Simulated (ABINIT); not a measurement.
# CuCl2 (P4/mmm) in ABINIT: optical spectrum with PBEsol

Aim: the optical spectrum of CuCl2 with PBEsol.

All numbers are computed with ABINIT 10.8.3 (patched build); they aren't measurements. Logs are shortened: lines on timing, memory, paths and dates and some standing lists are left out, and cuts for length are marked. The log counts tension as positive stress, the text compression.

**1. The structure**

The structure is tetragonal, space group P4/mmm (No. 123). Conventional cell: a = 4.521 Å, b = 4.521 Å, c = 4.318 Å, α = 90.00°, β = 90.00°, γ = 90.00°. Cu (site symmetry 4/mmm) is surrounded by 4 Cl at 2.26 Å. Cl (site symmetry mmm) has 2 Cu at 2.26 Å as nearest neighbours.

Measurements of this composition are mostly on another form, of space group No. 12.

**2. Optical spectrum, PBEsol**

The input, run.abi:

```
# Datasets
ndtset 3

# Pseudopotentials
pp_dirpath "./"
pseudos "Cu.upf, Cl.upf"

# Structure
acell 3*1.0 Angstrom
rprim
     4.5206480000     0.0000000000     0.0000000000
     0.0000000000     4.5206480000     0.0000000000
     0.0000000000     0.0000000000     4.3177120000
ntypat 2
znucl 29 17
natom 3
typat 1 2 2
xred
            0.0            0.0            0.0
            0.0            1/2            0.0
            1/2            0.0            0.0

# Plane-wave basis
ecut 42.0

# k points
ngkpt 8 8 8
nshiftk 1
shiftk 0.5 0.5 0.5
istwfk *1

# Exchange and correlation
ixc -116133

# Bands and occupations
occopt 3
tsmear 0.05 eV

# SCF cycle
nstep 80

# Output
iomode 3
prteig 0
prtebands 0

# Dataset 1: ground state
nband1 21
tolvrs1 1.0e-12
prtden1 1
prtwf1 0
kptopt1 1

# Dataset 2: empty bands at fixed density
iscf2 -3
getden2 1
nband2 28
nbdbuf2 4
tolwfr2 1.0e-12
nstep2 120
prtden2 0
kptopt2 1

# Dataset 3: wave functions and velocity matrix elements in the full zone
optdriver3 8
wfk_task3 "wfk_optics_fullbz"
getwfk3 2
nband3 24
kptopt3 1
prtevk3 1
inclvkb3 2
```

The input, optic.abi:

```
&FILES
 ddkfile_1 = 'runo_DS3_1_EVK.nc',
 ddkfile_2 = 'runo_DS3_2_EVK.nc',
 ddkfile_3 = 'runo_DS3_3_EVK.nc',
 wfkfile = 'runo_DS3_WFK.nc'
/
&PARAMETERS
 broadening = 0.007350,
 domega = 0.002,
 maxomega = 0.8,
 scissor = 0.000000,
 tolerance = 0.002
/
&COMPUTATIONS
 num_lin_comp = 2,
 lin_comp = 11,33,
 num_nonlin_comp = 0
/
```

Potentials or basis: PseudoDojo NC SR PBEsol v0.4.1 standard.

On the command line:

```sh
abinit run.abi > log 2>&1
optic optic.abi > optic.log 2>&1
```

run.abo:

```text
.Version 10.8.3 of ABINIT
 DATASET    1 : space group P4/m m m (#123); Bravais tP (primitive tetrag.)
================================================================================
 Values of the parameters that define the memory need for DATASET  1.
     intxc =       0    ionmov =       0      iscf =       7    lmnmax =       6
     lnmax =       6     mgfft =      50  mpssoang =       3    mqgrid =    3001
     natom =       3  nloc_mem =       1    nspden =       1   nspinor =       1
    nsppol =       1      nsym =      16    n1xccc =    2501    ntypat =       2
    occopt =       3   xclevel =       2
       mpw =        7768          nfft =      120000          nkpt =          40
================================================================================
================================================================================
[... 13 lines left out ...]
 DATASET    3 : space group P4/m m m (#123); Bravais tP (primitive tetrag.)
================================================================================
 Values of the parameters that define the memory need for DATASET  3.
     intxc =       0    ionmov =       0      iscf =       7    lmnmax =       6
     lnmax =       6     mgfft =      50  mpssoang =       3    mqgrid =    3001
     natom =       3  nloc_mem =       1    nspden =       1   nspinor =       1
    nsppol =       1      nsym =      16    n1xccc =    2501    ntypat =       2
    occopt =       3   xclevel =       2
       mpw =        7768          nfft =      120000          nkpt =          40
================================================================================
================================================================================

--------------------------------------------------------------------------------
------------- Echo of variables that govern the present computation ------------
--------------------------------------------------------------------------------
 -outvars: echo values of preprocessed input variables --------
            acell      1.8897261259E+00  1.8897261259E+00  1.8897261259E+00 Bohr
              amu      6.35460000E+01  3.54527000E+01
             ecut      4.20000000E+01 Hartree
           getden1          0
           getden2          1
           getden3          0
           getwfk1          0
           getwfk2          0
           getwfk3          2
             iscf1          7
             iscf2         -3
             iscf3          7
              ixc     -116133
           jdtset        1    2    3
         kptrlatt        8    0    0      0    8    0      0    0    8
          kptrlen      6.52743454E+01
            natom           3
            nband1         21
            nband2         28
            nband3         24
           nbdbuf1          0
           nbdbuf2          4
           nbdbuf3          0
           ndtset           3
            ngfft          50      50      48
[... 336 lines left out ...]
   0.40141    0.44457    0.45739    0.52882
      occupation numbers for kpt#   1
   2.00000    2.00000    2.00000    2.00000    2.00000    2.00000    2.00000    2.00000
   2.00000    2.00000    2.00000    2.00000    2.00000    2.00000    2.00000    2.00000
   2.00000    0.00000    0.00000    0.00000    0.00000    0.00000    0.00000    0.00000
   0.00000    0.00000    0.00000    0.00000
 prteigrs : prtvol=0 or 1, do not print more k-points.

--- !EnergyTerms
iteration_state     : {dtset: 2, }
comment             : Components of total free energy in Hartree
kinetic             :  9.82537997212270E+01
hartree             :  1.10850411144923E+02
xc                  : -3.19189744844146E+01
Ewald energy        : -8.54433204133634E+01
psp_core            :  2.19157907427558E+00
local_psp           : -2.87014709997612E+02
non_local_psp       : -2.91208406857462E+01
internal            : -2.22202055640710E+02
'-kT*entropy'       : -6.58298532368129E-04
total_energy        : -2.22202713939242E+02
...

--- !EnergyTermsDC
iteration_state     : {dtset: 2, }
comment             : '"Double-counting" decomposition of free energy'
band_energy         : -2.79273234897113E+01
Ewald energy        : -8.54433204133634E+01
psp_core            :  2.19157907427558E+00
xc_dc               : -1.11022989576423E+02
internal            : -2.22202054405222E+02
'-kT*entropy'       : -6.58298532368129E-04
total_energy_dc     : -2.22202712703754E+02
...

================================================================================
== DATASET  3 ==================================================================

--- !DatasetInfo
iteration_state: {dtset: 3, }
dimensions: {natom: 3, nkpt: 40, mband: 24, nsppol: 1, nspinor: 1, nspden: 1, mpw: 7768, }
cutoff_energies: {ecut:  42.0, pawecutdg:  -1.0, }
electrons: {nelect:   3.30000000E+01, charge:   0.00000000E+00, occopt:   3.00000000E+00, tsmear:   1.83746611E-03, }
meta: {optdriver: 8, wfk_task: 7, }
...

 mkfilename : getwfk/=0, take file _WFK from output of DATASET   2.

--------------------------------------------------------------------------------

 Computation of velocity matrix elements (DDK)

 Parameters extracted from the Abinit header:
    ecut:     42.0
    nkpt:    512
    mband:   28
    nsppol:  1
    nspinor: 1
    useylm:  0
    inclvkb: 2
    bmin: 1, bmax: 28
    Computing diagonal and off-diagonal matrix elements
    Between band index bmin: 1, bmax: 28

== END DATASET(S) ==============================================================
================================================================================

 -outvars: echo values of variables after computation  --------
            acell      1.8897261259E+00  1.8897261259E+00  1.8897261259E+00 Bohr
           etotal1    -2.2220271270E+02
           etotal2    -2.2220271270E+02
           etotal3     0.0000000000E+00
            fcart1    -0.0000000000E+00 -0.0000000000E+00 -0.0000000000E+00
                      -0.0000000000E+00 -0.0000000000E+00 -0.0000000000E+00
                      -0.0000000000E+00 -0.0000000000E+00 -0.0000000000E+00
            fcart3     0.0000000000E+00  0.0000000000E+00  0.0000000000E+00
                       0.0000000000E+00  0.0000000000E+00  0.0000000000E+00
                       0.0000000000E+00  0.0000000000E+00  0.0000000000E+00
            rprim      4.5206480000E+00  0.0000000000E+00  0.0000000000E+00
                       0.0000000000E+00  4.5206480000E+00  0.0000000000E+00
                       0.0000000000E+00  0.0000000000E+00  4.3177120000E+00
           strten1     1.0039370076E-04  1.0039370076E-04  6.8060724802E-06
                       0.0000000000E+00  0.0000000000E+00  0.0000000000E+00
           strten3     0.0000000000E+00  0.0000000000E+00  0.0000000000E+00
                       0.0000000000E+00  0.0000000000E+00  0.0000000000E+00
           xangst      0.0000000000E+00  0.0000000000E+00  0.0000000000E+00
                       0.0000000000E+00  2.2603240000E+00  0.0000000000E+00
                       2.2603240000E+00  0.0000000000E+00  0.0000000000E+00
             xred      0.0000000000E+00  0.0000000000E+00  0.0000000000E+00
                       0.0000000000E+00  5.0000000000E-01  0.0000000000E+00
                       5.0000000000E-01  0.0000000000E+00  0.0000000000E+00
 Calculation completed.
```

Wall time 11 min (1 thread of Arm Neoverse V2, shared host); peak memory 1.8 GiB.

Results:

* Free energy: -6046.4438 eV
* Pressure: -2.0 GPa

Dielectric function (mean over the directions given):
```tsv
energy (eV)	real part	imaginary part
0.33	8.11	3.95
0.98	3.22	4.20
1.63	0.65	1.48
2.29	1.93	0.45
2.94	2.61	0.31
3.70	3.11	0.68
4.35	2.75	1.20
5.01	2.75	1.29
5.66	2.72	1.59
6.31	2.20	1.37
7.08	2.49	1.53
7.73	2.24	1.71
8.38	2.16	1.94
9.03	2.05	1.74
9.69	2.25	1.82
10.45	2.33	2.94
11.10	0.82	3.33
11.76	0.31	2.51
12.41	0.19	2.12
13.06	0.07	1.84
13.82	0.07	1.78
14.48	-0.38	1.63
15.13	-0.51	1.29
15.78	-0.39	0.78
16.44	-0.19	0.63
17.20	-0.23	0.53
17.85	-0.07	0.24
18.50	0.07	0.19
19.16	0.15	0.14
19.92	0.26	0.05
```

Caveat: the intraband (Drude) term is left out; spectra need much finer meshes, so this one isn't converged; independent-particle spectra lack excitons; this functional lacks dispersion, which binds the layers, so the pressure and a relaxed spacing across them are unreliable; the run has no spin polarisation.
